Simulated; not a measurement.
Molecular dynamics on a 2×2×3 supercell (24 atoms) of GaN (Fm-3m), relaxed with r2SCAN. Forces come from r2SCAN: constant energy and volume (NVE), velocities drawn at 100 K, steps of 2 fs. Spin polarisation is off, nuclei are classical, and the run is far too short for thermal averages.

```yaml
crystal:
  lattice:
    - [0.0, 4.2170307379, 4.2170307379]
    - [4.2170307379, 0.0, 4.2170307379]
    - [6.3255461068, 6.3255461068, 0.0]
  atoms:
    - { symbol: Ga, position: [0.25, 0.25, 0.1666666667] }
    - { symbol: "N", position: [0.0, 0.0, 0.0] }
    - { symbol: Ga, position: [0.25, 0.25, 0.5] }
    - { symbol: "N", position: [0.0, 0.0, 0.3333333333] }
    - { symbol: Ga, position: [0.25, 0.25, 0.8333333333] }
    - { symbol: "N", position: [0.0, 0.0, 0.6666666667] }
    - { symbol: Ga, position: [0.25, 0.75, 0.1666666667] }
    - { symbol: "N", position: [0.0, 0.5, 0.0] }
    - { symbol: Ga, position: [0.25, 0.75, 0.5] }
    - { symbol: "N", position: [0.0, 0.5, 0.3333333333] }
    - { symbol: Ga, position: [0.25, 0.75, 0.8333333333] }
    - { symbol: "N", position: [0.0, 0.5, 0.6666666667] }
    - { symbol: Ga, position: [0.75, 0.25, 0.1666666667] }
    - { symbol: "N", position: [0.5, 0.0, 0.0] }
    - { symbol: Ga, position: [0.75, 0.25, 0.5] }
    - { symbol: "N", position: [0.5, 0.0, 0.3333333333] }
    - { symbol: Ga, position: [0.75, 0.25, 0.8333333333] }
    - { symbol: "N", position: [0.5, 0.0, 0.6666666667] }
    - { symbol: Ga, position: [0.75, 0.75, 0.1666666667] }
    - { symbol: "N", position: [0.5, 0.5, 0.0] }
    - { symbol: Ga, position: [0.75, 0.75, 0.5] }
    - { symbol: "N", position: [0.5, 0.5, 0.3333333333] }
    - { symbol: Ga, position: [0.75, 0.75, 0.8333333333] }
    - { symbol: "N", position: [0.5, 0.5, 0.6666666667] }
kpoints:
  mp_grid: { grid: [4, 4, 2] }
hamiltonian:
  xc: r2scan
scf:
  occupations: { method: fermi_dirac, width: 0.02 }
md:
  ensemble: nve
  temperature: 100
  timestep: 2.0
  n_steps: 30
  initial_velocities: maxwell_boltzmann
  seed: 4298
```

Command: `dft run input.yaml --threads 4 --pin off --max-ram 3686MiB --backend cpu --events-out ev --progress --plain --runs-dir out`. It ended after 7.6 min on 4 threads of Arm Neoverse V2, with other jobs on the host; peak host memory 2.1 GiB.

```
step  t (fs)  T (K)  free energy F from step 0 (meV/atom)  kinetic energy (meV/atom)  largest force (eV/Å)
   0       0    100                                   0.0                       12.4                  0.00
   1       2     98                                   0.3                       12.1                  0.20
   2       4     92                                   1.0                       11.4                  0.39
   3       6     83                                   2.1                       10.3                  0.57
   4       8     73                                   3.4                        9.0                  0.72
   5      10     62                                   4.8                        7.7                  0.83
   6      12     52                                   6.0                        6.4                  0.91
   7      14     44                                   7.0                        5.5                  0.95
   8      16     39                                   7.6                        4.9                  0.94
   9      18     37                                   7.8                        4.6                  0.90
  10      20     38                                   7.8                        4.7                  0.81
  11      22     40                                   7.5                        4.9                  0.76
  12      24     43                                   7.1                        5.3                  0.75
  13      26     46                                   6.7                        5.7                  0.73
  14      28     48                                   6.4                        6.0                  0.70
  15      30     49                                   6.3                        6.1                  0.65
  16      32     48                                   6.4                        6.0                  0.61
  17      34     46                                   6.7                        5.7                  0.62
  18      36     44                                   7.0                        5.4                  0.63
  19      38     41                                   7.4                        5.0                  0.69
  20      40     38                                   7.7                        4.7                  0.75
  21      42     36                                   8.0                        4.5                  0.77
  22      44     35                                   8.1                        4.3                  0.76
  23      46     35                                   8.1                        4.3                  0.72
```

The temperature goes from 100 K to 35 K in 46 fs. The atoms start on their lattice sites with kinetic energy alone, so much of it first passes into potential energy. The conserved energy stays within 0.06 meV an atom. By the last step the atoms have moved 0.05 Å in the root mean square, the drift of the whole cell taken out, 0.07 Å at most. The job's limit cut the run after 23 of 30 steps.

Positions (Å) and forces (eV/Å) at step 23:
```
Ga   2.108   2.124   2.121     0.015   0.082   0.024
N    0.013   0.019   0.067    -0.016   0.074  -0.534
Ga   4.231   4.200   2.107    -0.044  -0.001  -0.045
N    2.088   2.151   0.059     0.294  -0.166  -0.364
Ga   6.313   6.370   2.107     0.077  -0.386   0.110
N    4.245   4.254   0.006    -0.163  -0.283   0.085
Ga   4.190   2.147   4.214     0.206  -0.309  -0.044
N    2.091  -0.043   2.103     0.320   0.281  -0.056
Ga   6.370   4.199   4.199    -0.275   0.066   0.062
N    4.216   2.073   2.076    -0.035   0.323   0.263
Ga   8.398   6.312   4.173     0.279   0.062   0.249
N    6.364   4.211   2.074    -0.372  -0.385   0.483
Ga   2.082   4.267   4.238     0.052  -0.259  -0.130
N    0.020   2.136   2.127    -0.252  -0.177   0.272
Ga   4.197   6.266   4.187     0.201   0.265   0.298
N    2.102   4.248   2.145     0.179  -0.195   0.162
Ga   6.329   8.452   4.284     0.000   0.051  -0.521
N    4.198   6.304   2.126     0.152   0.189   0.096
Ga   4.214   4.213   6.346     0.127   0.097  -0.046
N    2.111   2.057   4.205    -0.051   0.031  -0.013
Ga   6.336   6.310   6.288    -0.209   0.063   0.151
N    4.222   4.183   4.232    -0.294   0.121  -0.324
Ga   8.486   8.416   6.314    -0.424   0.129   0.112
N    6.287   6.264   4.216     0.233   0.327  -0.288
```
